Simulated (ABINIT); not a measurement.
Crystal: VSe2.

```
Se V
1.0
     3.35500    0.00000    0.00000
    -1.67750    2.90552    0.00000
     0.00000    0.00000    6.13400
Se V
2 1
Direct
  0.66667 0.33333 0.75000
  0.33333 0.66667 0.25000
  0.00000 0.00000 0.00000
```

- Program: ABINIT 10.8.3 (patched build)
- Task: relaxation of cell and atoms
- Functional: PBEsol
- Potentials or basis: JTH PAW PBE v2.0
- Cutoff: 408 eV
- k mesh: 7 × 7 × 4
- Occupations: fermi-dirac, width 0.05 eV
- Spin: collinear spin, ferromagnetic start
- Starting moments: [0.0, 0.0, 2.0] μB

At the start: pressure -1.3 GPa; volume 19.93 Å³/atom.

Task: Where does the relaxation end?

Result: Over 12 steps the energy falls by 9.3 meV/atom and the volume is 19.17 Å³/atom (-3.8 %); space group P-3m1 (No. 164, to 0.05 Å); moment 0.45 μB per cell.

The path:
| step | energy change (eV) | largest force (eV/Å) | pressure (GPa) | volume (Å³) |
| --- | --- | --- | --- | --- |
| 1 | 0.0000 | 0.1862 | -1.33 | 59.79 |
| 2 | -0.0055 | 0.1819 | -1.11 | 59.55 |
| 3 | -0.0271 | 0.0928 | 0.53 | 57.67 |
| 4 | -0.0275 | 0.0648 | 0.26 | 57.81 |
| 5 | -0.0278 | 0.0157 | -0.03 | 57.91 |
| 6 | -0.0278 | 0.0112 | -0.04 | 57.90 |
| 7 | -0.0278 | 0.0014 | -0.07 | 57.87 |
| 8 | -0.0279 | 0.0098 | -0.09 | 57.80 |
| 9 | -0.0279 | 0.0205 | -0.09 | 57.66 |
| 10 | -0.0279 | 0.0178 | -0.06 | 57.53 |
| 11 | -0.0279 | 0.0066 | -0.02 | 57.49 |
| 12 | -0.0279 | 0.0007 | 0.00 | 57.50 |

Final structure:
```yaml
crystal:
  lattice:
    - [3.28253, 0.00000, 0.00000]
    - [-1.64126, 2.84275, 0.00000]
    - [0.00000, 0.00000, 6.16240]
  atoms:
    - { symbol: Se, position: [0.66667, 0.33333, 0.74462] }
    - { symbol: Se, position: [0.33333, 0.66667, 0.25538] }
    - { symbol: V, position: [0.00000, 0.00000, 0.00000] }
```

Caveat: the PAW data sets were made with another functional, which shifts forces and pressure a little; this functional lacks dispersion, which binds the layers, so the pressure and a relaxed spacing across them are unreliable.

Timing: the PBEsol cell relaxation behind this (3 atoms in its input) took 4.3 min of wall time on 4 MPI ranks of Arm Neoverse V2. Launch command: `mpirun --bind-to none -np 4 abinit run.abi > log 2>&1`. The host was shared with other jobs.
